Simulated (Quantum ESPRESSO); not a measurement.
# LaN (P1) in Quantum ESPRESSO: Berry-phase polarisation with WC

Aim: the Berry-phase polarisation of LaN with WC.

All numbers are computed with Quantum ESPRESSO 7.5; they aren't measurements. Logs are shortened: lines on timing, memory, paths and dates and some standing lists are left out, and cuts for length are marked.

## 1. The cell of the first run

The typed cell holds 4 atoms: a = 4.458 Å, b = 4.458 Å, c = 3.756 Å, α = 90.00°, β = 90.00°, γ = 90.00°.

The cell comes from a database or a generator and needn't be the stable form of this composition.

## 2. Berry-phase polarisation, WC (atoms moved at random, drawn with an rms of 0.15 Å)

pw.in reads:

```
&CONTROL
  calculation = 'scf'
  prefix = 'pwscf'
  outdir = './tmp'
  pseudo_dir = './pseudo'
  tprnfor = .true.
  tstress = .true.
  disk_io = 'low'
  verbosity = 'high'
/
&SYSTEM
  ibrav = 0
  nat = 4
  ntyp = 2
  ecutwfc = 101
  ecutrho = 405
  nbnd = 24
  input_dft = 'wc'
  occupations = 'smearing'
  smearing = 'fd'
  degauss = 0.00367493
/
&ELECTRONS
  conv_thr = 8d-10
  electron_maxstep = 120
  mixing_beta = 0.5
  diago_david_ndim = 4
/
ATOMIC_SPECIES
La   138.9055 La_ONCV_PBE-1.2.upf
N     14.0070 N_ONCV_PBE-1.2.upf
CELL_PARAMETERS angstrom
   4.4584850000    0.0000000000    0.0000000000
   0.0000000000    4.4584850000    0.0000000000
   0.0000000000    0.0000000000    3.7561090000
ATOMIC_POSITIONS crystal
La    -0.0412380000    0.5032760000    0.7566750000
La     0.4968490000   -0.0163610000    0.2664870000
N     -0.0192310000    0.0138190000    0.0156170000
N      0.4960120000    0.5386220000    0.0067590000
K_POINTS automatic
4 4 5 0 0 0
```

scf2.in reads:

```
&CONTROL
  calculation = 'scf'
  prefix = 'pwscf'
  outdir = './tmp'
  pseudo_dir = './pseudo'
  tprnfor = .true.
  tstress = .true.
  disk_io = 'low'
  verbosity = 'high'
/
&SYSTEM
  ibrav = 0
  nat = 4
  ntyp = 2
  ecutwfc = 101
  ecutrho = 405
  nbnd = 24
  input_dft = 'wc'
  occupations = 'fixed'
/
&ELECTRONS
  conv_thr = 1d-11
  electron_maxstep = 120
  mixing_beta = 0.5
  diago_david_ndim = 4
  startingpot = 'file'
  startingwfc = 'file'
/
ATOMIC_SPECIES
La   138.9055 La_ONCV_PBE-1.2.upf
N     14.0070 N_ONCV_PBE-1.2.upf
CELL_PARAMETERS angstrom
   4.4584850000    0.0000000000    0.0000000000
   0.0000000000    4.4584850000    0.0000000000
   0.0000000000    0.0000000000    3.7561090000
ATOMIC_POSITIONS crystal
La    -0.0412380000    0.5032760000    0.7566750000
La     0.4968490000   -0.0163610000    0.2664870000
N     -0.0192310000    0.0138190000    0.0156170000
N      0.4960120000    0.5386220000    0.0067590000
K_POINTS automatic
4 4 5 0 0 0
```

berry1.in reads:

```
&CONTROL
  calculation = 'nscf'
  prefix = 'pwscf'
  outdir = './tmp'
  pseudo_dir = './pseudo'
  disk_io = 'low'
  verbosity = 'high'
  lberry = .true.
  gdir = 1
  nppstr = 8
/
&SYSTEM
  ibrav = 0
  nat = 4
  ntyp = 2
  ecutwfc = 101
  ecutrho = 405
  input_dft = 'wc'
  occupations = 'fixed'
/
&ELECTRONS
  conv_thr = 1d-09
  electron_maxstep = 120
  mixing_beta = 0.5
  diago_david_ndim = 4
/
ATOMIC_SPECIES
La   138.9055 La_ONCV_PBE-1.2.upf
N     14.0070 N_ONCV_PBE-1.2.upf
CELL_PARAMETERS angstrom
   4.4584850000    0.0000000000    0.0000000000
   0.0000000000    4.4584850000    0.0000000000
   0.0000000000    0.0000000000    3.7561090000
ATOMIC_POSITIONS crystal
La    -0.0412380000    0.5032760000    0.7566750000
La     0.4968490000   -0.0163610000    0.2664870000
N     -0.0192310000    0.0138190000    0.0156170000
N      0.4960120000    0.5386220000    0.0067590000
K_POINTS automatic
8 4 5 0 0 0
```

berry2.in reads:

```
&CONTROL
  calculation = 'nscf'
  prefix = 'pwscf'
  outdir = './tmp'
  pseudo_dir = './pseudo'
  disk_io = 'low'
  verbosity = 'high'
  lberry = .true.
  gdir = 2
  nppstr = 8
/
&SYSTEM
  ibrav = 0
  nat = 4
  ntyp = 2
  ecutwfc = 101
  ecutrho = 405
  input_dft = 'wc'
  occupations = 'fixed'
/
&ELECTRONS
  conv_thr = 1d-09
  electron_maxstep = 120
  mixing_beta = 0.5
  diago_david_ndim = 4
/
ATOMIC_SPECIES
La   138.9055 La_ONCV_PBE-1.2.upf
N     14.0070 N_ONCV_PBE-1.2.upf
CELL_PARAMETERS angstrom
   4.4584850000    0.0000000000    0.0000000000
   0.0000000000    4.4584850000    0.0000000000
   0.0000000000    0.0000000000    3.7561090000
ATOMIC_POSITIONS crystal
La    -0.0412380000    0.5032760000    0.7566750000
La     0.4968490000   -0.0163610000    0.2664870000
N     -0.0192310000    0.0138190000    0.0156170000
N      0.4960120000    0.5386220000    0.0067590000
K_POINTS automatic
4 8 5 0 0 0
```

berry3.in reads:

```
&CONTROL
  calculation = 'nscf'
  prefix = 'pwscf'
  outdir = './tmp'
  pseudo_dir = './pseudo'
  disk_io = 'low'
  verbosity = 'high'
  lberry = .true.
  gdir = 3
  nppstr = 10
/
&SYSTEM
  ibrav = 0
  nat = 4
  ntyp = 2
  ecutwfc = 101
  ecutrho = 405
  input_dft = 'wc'
  occupations = 'fixed'
/
&ELECTRONS
  conv_thr = 1d-09
  electron_maxstep = 120
  mixing_beta = 0.5
  diago_david_ndim = 4
/
ATOMIC_SPECIES
La   138.9055 La_ONCV_PBE-1.2.upf
N     14.0070 N_ONCV_PBE-1.2.upf
CELL_PARAMETERS angstrom
   4.4584850000    0.0000000000    0.0000000000
   0.0000000000    4.4584850000    0.0000000000
   0.0000000000    0.0000000000    3.7561090000
ATOMIC_POSITIONS crystal
La    -0.0412380000    0.5032760000    0.7566750000
La     0.4968490000   -0.0163610000    0.2664870000
N     -0.0192310000    0.0138190000    0.0156170000
N      0.4960120000    0.5386220000    0.0067590000
K_POINTS automatic
4 4 10 0 0 0
```

Potentials or basis: SG15 PBE 1.2.

Command:

```console
$ OMP_NUM_THREADS=1 pw.x -in pw.in > pw.out
$ OMP_NUM_THREADS=1 pw.x -in scf2.in > scf2.out
$ OMP_NUM_THREADS=1 pw.x -in berry1.in > berry1.out
$ OMP_NUM_THREADS=1 pw.x -in berry2.in > berry2.out
$ OMP_NUM_THREADS=1 pw.x -in berry3.in > berry3.out
```

pw.out:

```text
This program is part of the open-source Quantum ESPRESSO suite
     for quantum simulation of materials; please cite
         "P. Giannozzi et al., J. Phys.:Condens. Matter 21 395502 (2009);
         "P. Giannozzi et al., J. Phys.:Condens. Matter 29 465901 (2017);
         "P. Giannozzi et al., J. Chem. Phys. 152 154105 (2020);
     in publications or presentations arising from this work. More details at

     IMPORTANT: XC functional enforced from input :
     Exchange-correlation= WC
                           (   1   4  11   4   0   0   0)
     Any further DFT definition will be discarded
     Please, verify this is what you really want

     Message from routine setup:
     no reason to have ecutrho>4*ecutwfc

     G-vector sticks info
     --------------------
     sticks:   dense  smooth     PW     G-vecs:    dense   smooth      PW
     Sum        2285    2285    657                69441    69169   10377

     Using Slab Decomposition

     bravais-lattice index     =            0
     lattice parameter (alat)  =       8.4253  a.u.
     unit-cell volume          =     503.8594 (a.u.)^3
     number of atoms/cell      =            4
     number of atomic types    =            2
     number of electrons       =        32.00
     number of Kohn-Sham states=           24
     kinetic-energy cutoff     =     101.0000  Ry
     charge density cutoff     =     405.0000  Ry
     scf convergence threshold =      8.0E-10
     mixing beta               =       0.5000
     number of iterations used =            8  plain     mixing
     Exchange-correlation= WC
                           (   1   4  11   4   0   0   0)

     celldm(1)=   8.425316  celldm(2)=   0.000000  celldm(3)=   0.000000
     celldm(4)=   0.000000  celldm(5)=   0.000000  celldm(6)=   0.000000

     crystal axes: (cart. coord. in units of alat)
               a(1) = (   1.000000   0.000000   0.000000 )
[... 608 lines left out ...]
     0.0000   0.0000   0.0000   0.0000   0.0000   0.0000   0.0000   0.0000
[... 194 lines left out ...]
     occupation numbers
     1.0000   1.0000   1.0000   1.0000   1.0000   1.0000   1.0000   1.0000
     1.0000   1.0000   1.0000   1.0000   1.0000   1.0000   1.0000   1.0000
     0.0000   0.0000   0.0000   0.0000   0.0000   0.0000   0.0000   0.0000

     the Fermi energy is    12.3833 ev

!    total energy              =    -167.81840189 Ry
     estimated scf accuracy    <          4.3E-10 Ry
     smearing contrib. (-TS)   =      -0.00000000 Ry
     internal energy E=F+TS    =    -167.81840189 Ry

     The total energy is F=E-TS. E is the sum of the following terms:
     one-electron contribution =      -9.06870990 Ry
     hartree contribution      =      22.70502824 Ry
     xc contribution           =     -27.57261679 Ry
     ewald contribution        =    -153.88210345 Ry

     convergence has been achieved in  13 iterations

     Forces acting on atoms (cartesian axes, Ry/au):

     atom    1 type  1   force =     0.05034943   -0.00148018   -0.01908145
     atom    2 type  1   force =    -0.03370310    0.04732468    0.02772314
     atom    3 type  2   force =     0.00390759   -0.00249166   -0.00241701
     atom    4 type  2   force =    -0.02055392   -0.04335284   -0.00622468
     The non-local contrib.  to forces
     atom    1 type  1   force =     0.11669691    0.01659925   -0.17520621
     atom    2 type  1   force =    -0.05649976    0.15782465    0.18910417
     atom    3 type  2   force =    -0.00964994    0.00109462   -0.00249172
     atom    4 type  2   force =     0.00311102   -0.02309719   -0.00428071
     The ionic contribution  to forces
     atom    1 type  1   force =     1.80989997   -0.53406796   -3.33746380
     atom    2 type  1   force =    -1.33916065    1.92875959    3.45434930
     atom    3 type  2   force =     0.96257220    0.19855293    0.00419150
     atom    4 type  2   force =    -1.43331152   -1.59324456   -0.12107700
     The local contribution  to forces
     atom    1 type  1   force =    -1.87630843    0.51595973    3.49358967
     atom    2 type  1   force =     1.36190864   -2.03928043   -3.61573010
     atom    3 type  2   force =    -0.94907418   -0.20216116   -0.00411347
     atom    4 type  2   force =     1.40959327    1.57296542    0.11913552
     The core correction contribution to forces
     atom    1 type  1   force =     0.00000000    0.00000000    0.00000000
     atom    2 type  1   force =     0.00000000    0.00000000    0.00000000
     atom    3 type  2   force =     0.00000000    0.00000000    0.00000000
     atom    4 type  2   force =     0.00000000    0.00000000    0.00000000
     The Hubbard contrib.    to forces
     atom    1 type  1   force =     0.00000000    0.00000000    0.00000000
     atom    2 type  1   force =     0.00000000    0.00000000    0.00000000
     atom    3 type  2   force =     0.00000000    0.00000000    0.00000000
     atom    4 type  2   force =     0.00000000    0.00000000    0.00000000
     The SCF correction term to forces
     atom    1 type  1   force =     0.00000475    0.00000434    0.00000015
     atom    2 type  1   force =    -0.00000756   -0.00000358    0.00000103
     atom    3 type  2   force =     0.00000328   -0.00000251   -0.00000206
     atom    4 type  2   force =    -0.00000293   -0.00000097   -0.00000124

     Total force =     0.097023     Total SCF correction =     0.000012

     Computing stress (Cartesian axis) and pressure

          total   stress  (Ry/bohr**3)                   (kbar)     P=        2.27
   0.00000721  -0.00003269  -0.00022110            1.06       -4.81      -32.52
  -0.00003269   0.00002114   0.00015339           -4.81        3.11       22.56
  -0.00022110   0.00015339   0.00001795          -32.52       22.56        2.64

     kinetic stress (kbar)  11877.75     -6.72    -99.13
                               -6.72  11855.20     71.97
                              -99.13     71.97  11432.25

     local   stress (kbar)  -2558.90    168.09    823.67
                              168.09  -2613.97   -835.41
                              823.67   -835.41   6329.91

     nonloc. stress (kbar)   3068.35      4.56     49.09
                                4.56   3075.38    -42.50
                               49.09    -42.50   3350.03

     hartree stress (kbar)   3264.29    -43.75   -212.80
                              -43.75   3280.56    221.69
                             -212.80    221.69     84.03

     exc-cor stress (kbar)  -2501.14     -0.12     -0.99
                               -0.12  -2501.20      1.01
                               -0.99      1.01  -2508.82

     corecor stress (kbar)      0.00      0.00      0.00
                                0.00      0.00      0.00
                                0.00      0.00      0.00

     ewald   stress (kbar) -13149.29   -126.87   -592.35
                             -126.87 -13092.85    605.80
                             -592.35    605.80 -18684.76

     hubbard stress (kbar)      0.00      0.00      0.00
                                0.00      0.00      0.00
                                0.00      0.00      0.00

     DFT-D   stress (kbar)      0.00      0.00      0.00
                                0.00      0.00      0.00
                                0.00      0.00      0.00

     XDM     stress (kbar)      0.00      0.00      0.00
                                0.00      0.00      0.00
                                0.00      0.00      0.00

     dft-nl  stress (kbar)      0.00      0.00      0.00
                                0.00      0.00      0.00
                                0.00      0.00      0.00

     TS-vdW  stress (kbar)      0.00      0.00      0.00
                                0.00      0.00      0.00
                                0.00      0.00      0.00

     MDB     stress (kbar)      0.00      0.00      0.00
                                0.00      0.00      0.00
                                0.00      0.00      0.00

     3D-RISM stress (kbar)      0.00      0.00      0.00
                                0.00      0.00      0.00
                                0.00      0.00      0.00

=------------------------------------------------------------------------------=
   JOB DONE.
=------------------------------------------------------------------------------=
```

Run time: 22 min. Hardware: 1 thread of AMD EPYC (Zen 3), shared host; peak memory 0.28 GiB.

What came out:

```yaml
Free_energy: -2283.2857 eV
Pressure: 0.2 GPa
Largest_force: 1.655 eV/Å
Band_gap_on_the_k_mesh: 1.65 eV, indirect (least direct gap 1.97 eV)
```

Forces in eV/Å, atoms in the order of the input:
```
La   1.295 -0.038 -0.491
La  -0.867  1.217  0.713
N    0.100 -0.064 -0.062
N   -0.528 -1.115 -0.160
```

Berry-phase polarisation along the lattice vectors (C/m²): 0.864, -0.287, -0.008; quanta: 0.957, 0.957, 0.806

Berry phases in units of 2π:
```csv
direction,ionic,electronic,their sum is defined modulo
a1,0.396,0.508,1
a2,0.118,-0.418,1
a3,0.367,-0.377,1
```

Caveat: the potentials were made for another functional, which shifts forces and pressure; spin-orbit coupling is left out, which moves the levels of the heavy elements; an odd mesh through Γ misses points on the zone boundary, where band edges often lie.
